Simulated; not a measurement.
**CsSn₂Br₅: field gradients at two levels of theory**

Cell: a computed structure from the Materials Project (it need not be an observed phase).

Space group I4/mcm (No. 140); a = 8.5529, c = 15.7716 Å.

```csv
site,Wyckoff,site symmetry,x,y,z
Cs,4a,422,0.0000,0.0000,0.2500
Sn,8h,m.2m,0.6851,0.1851,0.0000
Br7,16l,..m,0.3393,0.8393,0.6264
Br13,4c,4/m..,0.0000,0.0000,0.5000
```

One atom of each set is listed; the run and its k-mesh use a cell of 16 atoms with edges of 9.94, 9.94, 9.94 Å.

First run. Level of theory: DFT, PBE, plane waves and PAW, scalar-relativistic, 420 eV cutoff, Γ-centred 5×5×5 k-points, Fermi–Dirac smearing 0.02 eV.

| site | V_zz (10²¹ V/m²) | η |
| --- | --- | --- |
| Cs | -0.17 | 0.00 |
| Sn | 14.60 | 0.53 |
| Br7 | 19.53 | 0.07 |
| Br13 | -22.1 | 0.00 |

Second run. The same atoms and settings, except that the functional is r2SCAN and the cutoff is 500 eV.

Question: Given the first result, estimate the second.

Answer: 

| site | V_zz | η | change of V_zz |
| --- | --- | --- | --- |
| Cs | 0.15 | 0.00 | +0.32 |
| Sn | 15.10 | 0.60 | +0.50 |
| Br7 | 20.2 | 0.06 | +0.70 |
| Br13 | -21.1 | 0.00 | +0.95 |

The largest change of V_zz is on Br13, from -22.1 to -21.1. In per cent, |V_zz| changes by +3 on Sn, -4 to +4 on Br (all sites that start above 0.5). V_zz changes sign on Cs (same axis). Isomer shifts (Sn against SnO₂, from the density at the nucleus and a line fitted to measured compounds for each functional; the lines scatter by about 0.1 mm/s, so smaller changes between functionals mean little): Sn 3.87 → 3.91 mm/s.

Without spin–orbit coupling (the program notes it for Cs and Sn) the gradients can shift by some per cent, and by up to a factor of two, as the program warns.
For the second run: With these PAW files V_zz is typically within 2 to 3 % of all-electron values, but misses above 10 % occur on Sn.

Of two timed runs behind this (inputs of 16 atoms), the shorter took 50 s of wall time and the longer 98 s, on one thread of Intel Xeon 6975P-C (Granite Rapids). Launch command: `dft run input.yaml --threads 1 --pin off --max-ram 2560MiB --backend cpu --events-out ev --progress --plain --runs-dir out`. The hosts were shared, and the program was a development build.
